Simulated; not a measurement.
YAu: pressure against volume

YAu, Pm-3m, a = 3.604 Å. The structure is a COD entry; whether it is the stable form wasn't checked. The program: PBE, PAW, 420 eV, Γ-centred 12×12×12 mesh on 2 atoms, Gaussian smearing 0.10 eV; no spin polarisation. Symmetry fixes shape and atoms, so the cell is only scaled; pressure is positive in compression.

```tsv
V (Å³/atom)	P (GPa)
20.605	?
21.308	10.08
22.010	6.15
22.713	2.82
23.415	-0.01
24.118	-2.41
24.820	-4.43
25.757	-6.65
```

Q: Take V0 = 23.415 Å³/atom, count pressures from its P0 = -0.01 GPa, fit the third-order Birch–Murnaghan form to the other rows, and predict the missing pressure.

A: With the Eulerian strain f = ½[(V0/V)^(2/3) − 1] and y = (P − P0)/[3f(1 + 2f)^(5/2)], the form is the line y = B0 + 1.5 B0 (B0′ − 4) f. Rows (f, y): 0.03244, 88.6; 0.02106, 87.9; 0.01025, 87.5; -0.00976, 86.1; -0.01905, 85.2; -0.03079, 84.3. Means f = 0.0006917, y = 86.600; Σ(Δf)² = 0.003004, ΣΔfΔy = 0.2039; the slope is their ratio. y = 86.55 + 67.85 f GPa, so B0 = 86.5 GPa and B0′ = 4 + 2 × (67.85)/(3 × 86.55) = 4.52. At V = 20.605, f = 0.04448, y = 89.57 and P = 14.78 GPa. The run gave 14.70 GPa, so the fit is 0.08 GPa too high, a small miss on the scale of the series.

Spin–orbit coupling is left out, which can shift energies with elements as heavy as these.

Wall time of the runs with 2 atoms in the input, where recorded: PBE single point (7 runs), 3.1 to 4.2 s each on one thread (processor not recorded); PBE cell relaxation, 49 s on one thread of Intel Xeon at 2.5 GHz (Skylake/Cascade Lake). This isn't a like-for-like benchmark. Some hosts were shared, and the program was a development build.
